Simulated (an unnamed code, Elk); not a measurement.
Do two all-electron codes agree on AgI?

```xyz
2
Lattice="0.0000 3.0335 3.0335 3.0335 0.0000 3.0335 3.0335 3.0335 0.0000" Properties=species:S:1:pos:R:3 pbc="T T T"
Ag    0.0000    0.0000    0.0000
I     3.0335    3.0335    3.0335
```

Atom numbers follow the list: Ag1, I2.

The cell is COD entry 1509386, as deposited and not checked against the literature; nothing was relaxed.

No spin–orbit coupling, which matters for the heavy atoms here.

Methods: DFT, PBE, all-electron LAPW, scalar-relativistic (unnamed code); DFT, PBE, all-electron APW+lo, Dirac cores, scalar-relativistic bands (Elk 11.2.3 with local patches).

For LAPW: a Γ-centred 8×8×8 k mesh, Fermi–Dirac smearing of 0.02 eV, basis error target 0.25 meV/atom, no spin polarisation. Elk uses a Γ-centred 7×7×7 k mesh, Fermi–Dirac smearing of 0.0136 eV, R·Kmax = 8 on the mean sphere radius, lmax = 10.

Levels are in eV from the valence-band top of each run, named by the unnamed code's filling and matched by band index.

(1) Give the gap or its absence and band levels at some symmetry points as each program finds them.

(2) How closely do the listed levels (all under 8 eV) agree, and where least?

Results:

(1) Gap: 0.60 eV, indirect from L (0.5, 0.5, 0.5) to X (0.5, 0, 0.5).
```tsv
quantity	unnamed code	Elk	difference
band gap (eV)	0.604	0.576	-0.028
third level below zero at W (0.500, 0.250, 0.750)	-2.661	-2.667	-0.006
highest filled level at W (0.500, 0.250, 0.750)	-2.034	-2.044	-0.010
lowest empty level at W (0.500, 0.250, 0.750)	3.137	3.118	-0.019
third empty level at W (0.500, 0.250, 0.750)	7.002	7.013	+0.011
third level below zero at Γ (0.000, 0.000, 0.000)	-1.409	-1.413	-0.004
lowest empty level at Γ (0.000, 0.000, 0.000)	1.037	1.017	-0.020
third level below zero at U (0.625, 0.250, 0.625)	-2.713	-2.718	-0.005
highest filled level at U (0.625, 0.250, 0.625)	-1.357	-1.360	-0.003
lowest empty level at U (0.625, 0.250, 0.625)	2.063	2.041	-0.022
third empty level at U (0.625, 0.250, 0.625)	7.957	7.949	-0.008
```

(2) On average within 11 meV; the largest difference is 22 meV, for the lowest empty level at U (0.625, 0.250, 0.625). Mesh, smearing or basis can differ between the runs, so the differences give a measure of numerical error and don't rank the programs.

Wall time of the runs with 2 atoms in the input: unnamed code, 18 s on one thread (processor not recorded). Some hosts were shared with other jobs. The unnamed code was a development build.
